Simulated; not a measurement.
A plane-wave DFT run (scalar-relativistic PAW potentials unless the input names others): input and command.

```yaml
crystal:
  lattice:
    - [-1.5988984045, 1.6022334851, 2.5023124966]
    - [1.6004135228, -1.6860189661, 2.5567582323]
    - [1.5925422298, 1.6796627914, -2.5557911614]
  atoms:
    - { symbol: Sn, position: [0.0, 0.0, 0.0] }
basis:
  ecutwfc: 420
kpoints:
  mp_grid: { grid: [14, 14, 14] }
hamiltonian:
  xc: pbesol
scf:
  occupations: { method: gaussian, width: 0.15 }
  max_iter: 50
output:
  forces: true
  eigenvalues: true
  stress: true
relax:
  adjacent_minimum: "off"
  f_tol: 0.01
  max_steps: 80
  cell: { stress_tol: 0.1 }
  max_displacement: 2.0
```

```bash
dft run input.yaml --threads 2 --pin off --max-ram 5120MiB --backend cpu --events-out ev --progress --plain --runs-dir out
```

Abridged log:
```
The last accepted step is kept in <dir> (removed where the run ends without a failure and the disk answers)
Pseudopotentials: kind: paw
Pseudopotential: Sn, paw, valence charge 14, recommended cutoff 420 eV (normal)
Functional definition: PBEsol
Crystal: 1 atom, lattice volume = 26.500 Å³
Basis set: ecut = 420 eV, 529 PW (Γ), exchange–correlation on 48×48×48 points (8 copies of the dense FFT grid, shifted against one another)
Bands: 11, of which v1, the nominal top of the filled ones, is band 7 counted from 1 (6 counted from 0)
Symmetry: 2 space group operations
Space group: P-1 (ITA 2), of the structure as read, at distance tolerance 3.0e-5 Å
k-points: 1376 of 2744
Initial density: superposition of atomic densities (neutral atoms: chi_scale 0, normalization atom), corrected by the library's trained network
Initial wavefunctions: pseudopotential atomic-orbital guess
Functional: x = pbesol(κ = 0.804, μ = 0.12345679), c = pbesol(β = 0.046)
SCF iter   1: F=—  HF=-5949.754844 eV  |F-HF|=—  |Δ(HF+E_count)|=         —  Δρ=2.71e-3  dr2=1.06e-3  ethr=1.77e-3  ⟨swp⟩=5.0  Hψ=88662  notcnv=0
SCF iter   2: F=—  HF=-5949.753845 eV  |F-HF|=—  |Δ(HF+E_count)|=   9.99e-4  Δρ=1.51e-3  dr2=3.58e-4  ethr=7.59e-6  ⟨swp⟩=1.8  Hψ=27277  notcnv=0
SCF iter   3: F=—  HF=-5949.753723 eV  |F-HF|=—  |Δ(HF+E_count)|=   1.22e-4  Δρ=4.51e-4  dr2=3.99e-5  ethr=2.56e-6  ⟨swp⟩=2.0  Hψ=24563  notcnv=0
SCF iter   4: F=—  HF=-5949.753686 eV  |F-HF|=—  |Δ(HF+E_count)|=   3.65e-5  Δρ=4.17e-5  dr2=4.83e-7  ethr=2.85e-7  ⟨swp⟩=2.0  Hψ=24564  notcnv=0
SCF iter   5: F=—  HF=-5949.753686 eV  |F-HF|=—  |Δ(HF+E_count)|=   1.23e-7  Δρ=2.18e-5  dr2=1.18e-7  ethr=3.45e-9  ⟨swp⟩=1.4  Hψ=16844  notcnv=0
SCF iter   6: F=-5949.753686 eV  HF=-5949.753686 eV  |F-HF|=2.78e-8  |Δ(HF+E_count)|=   6.04e-8  Δρ=9.12e-6  dr2=1.81e-8  ethr=7.14e-10  ⟨swp⟩=5.4  Hψ=65506  notcnv=0
SCF 1 converged in 6 iterations: F = -5949.753686 eV  dr2 = 1.81e-8
relax step   1: F+E_penalty+E_count = -5949.75368589 eV  Δ(F+E_penalty+E_count) = +0.000e0 eV  max|allowed force component| = 0.000e0 eV/Å  Δτ_max = 0.0000 Å  P = +0.046 GPa  Ω = 26.500 Å³  (6 SCF iters, dr2 threshold 1.00e-7 eV, accepted)
Crystal: 1 atom, lattice volume = 26.520 Å³
Basis set: ecut = 420 eV, 535 PW (Γ), exchange–correlation on 48×48×48 points (8 copies of the dense FFT grid, shifted against one another)
Initial density: handed on by an earlier stage of this run
Initial wavefunctions: those handed on with the density
SCF iter   1: F=—  HF=-5949.756193 eV  |F-HF|=—  |Δ(HF+E_count)|=         —  Δρ=4.67e-4  dr2=8.77e-5  ethr=6.76e-7  ⟨swp⟩=2.0  Hψ=137711  notcnv=0
SCF iter   2: F=—  HF=-5949.756165 eV  |F-HF|=—  |Δ(HF+E_count)|=   2.71e-5  Δρ=1.71e-4  dr2=1.04e-5  ethr=6.26e-7  ⟨swp⟩=1.0  Hψ=15138  notcnv=0
   ...
SCF iter   2: F=—  HF=-5949.763593 eV  |F-HF|=—  |Δ(HF+E_count)|=   1.09e-6  Δρ=3.94e-5  dr2=5.24e-7  ethr=1.60e-8  ⟨swp⟩=1.2  Hψ=15815  notcnv=0
SCF iter   3: F=—  HF=-5949.763593 eV  |F-HF|=—  |Δ(HF+E_count)|=   7.46e-8  Δρ=3.70e-6  dr2=2.18e-9  ethr=3.74e-9  ⟨swp⟩=2.0  Hψ=17390  notcnv=0
SCF iter   4: F=—  HF=-5949.763593 eV  |F-HF|=—  |Δ(HF+E_count)|=   1.93e-9  Δρ=9.77e-7  dr2=1.75e-10  ethr=1.56e-11  ⟨swp⟩=2.1  Hψ=24674  notcnv=0
SCF iter   5: F=-5949.763593 eV  HF=-5949.763593 eV  |F-HF|=9.09e-13  |Δ(HF+E_count)|=  7.46e-11  Δρ=1.20e-7  dr2=2.83e-12  ethr=1.00e-12  ⟨swp⟩=5.0  Hψ=52105  notcnv=0
SCF 10 converged in 5 iterations: F = -5949.763593 eV  dr2 = 2.83e-12
relax step  10: F+E_penalty+E_count = -5949.76359288 eV  Δ(F+E_penalty+E_count) = -1.172e-5 eV  max|allowed force component| = 0.000e0 eV/Å  Δτ_max = 0.0000 Å  P = -0.002 GPa  Ω = 26.436 Å³  energy of the carried Pulay correction = +1.393e-5 eV  (5 SCF iters, accepted)
Initial wavefunctions: pseudopotential atomic-orbital guess (no wavefunctions were taken with the density)
SCF iter   1: F=—  HF=-5949.763663 eV  |F-HF|=—  |Δ(HF+E_count)|=         —  Δρ=7.50e-5  dr2=2.01e-7  ethr=1.80e-7  ⟨swp⟩=2.8  Hψ=124939  notcnv=0
SCF iter   2: F=—  HF=-5949.763663 eV  |F-HF|=—  |Δ(HF+E_count)|=   5.38e-7  Δρ=3.76e-5  dr2=4.86e-8  ethr=1.44e-9  ⟨swp⟩=2.5  Hψ=23698  notcnv=0
SCF iter   3: F=—  HF=-5949.763663 eV  |F-HF|=—  |Δ(HF+E_count)|=   1.34e-7  Δρ=2.43e-6  dr2=9.22e-10  ethr=3.47e-10  ⟨swp⟩=2.8  Hψ=24386  notcnv=0
SCF iter   4: F=-5949.763663 eV  HF=-5949.763663 eV  |F-HF|=3.91e-11  |Δ(HF+E_count)|=  3.21e-10  Δρ=6.31e-7  dr2=3.18e-11  ethr=1.00e-12  ⟨swp⟩=3.7  Hψ=64554  notcnv=0
SCF 11 converged in 4 iterations: F = -5949.763663 eV  dr2 = 3.18e-11
SCF converged after 4 iterations
Free energy (F): -5949.763663 eV
Harris-Foulkes:  -5949.763663 eV  (|F-HF|=3.91e-11)
Internal energy: -5949.758830 eV  (E = F + TS)
E sigma→0 (E₀):  -5949.761247 eV
Entropy (-TS):   -0.004834 eV (-4.834 meV/atom)
Fermi energy:    11.166629 eV
--- Forces (eV/Å), atoms counted from 1 ---
  atom   1  Sn     0.00000000     0.00000000     0.00000000
--- Stress (GPa, compression-positive) ---
       -0.023970      -0.018566       0.000565
       -0.018566       0.001764      -0.010802
        0.000565      -0.010802      -0.000642
  P = ⅓ Tr σ = -0.0076 GPa (-0.076 kbar)
--- Relaxed structure (10 steps of the walk, 9 accepted, 1 SCFs on fresh bases) ---
  F+E_penalty+E_count = -5949.76366349 eV   max|allowed force component| = 0.000e0 eV/Å   (the final SCF, on the basis selected at the relaxed cell)
  cell:  # Å, volume = 26.4355 Å³
    - [-1.74644536, 1.74371015, 2.47162016]
    - [1.74883201, -1.74439972, 2.46792214]
    - [1.53041207, 1.53419132, -2.46993419]
  atoms:
    - { symbol: Sn, position: [0.0, 0.0, 0.0] }
```

One setting here is unusual or wrong in general: relaxation steps far too long (relax.max_displacement: not typed → 2.0). For this cell it did little harm to the result: the run converged in 43 SCF iterations over all its steps (reference: 48) with an energy at zero smearing 0.01 meV/atom above the reference's, a relaxed volume of 26.44 Å³/atom, pressure -0.01 GPa, largest force 0.000 eV/Å, no gap on the mesh. A reference run from the same start on usual settings converged, and the end of its own relaxation has a relaxed volume of 26.44 Å³/atom, pressure -0.02 GPa, largest force 0.000 eV/Å, no gap on the mesh.

The run took 42 s on 2 threads of AMD EPYC 9R45 96-Core Processor (Zen 5), on a shared host, peak memory 0.78 GiB.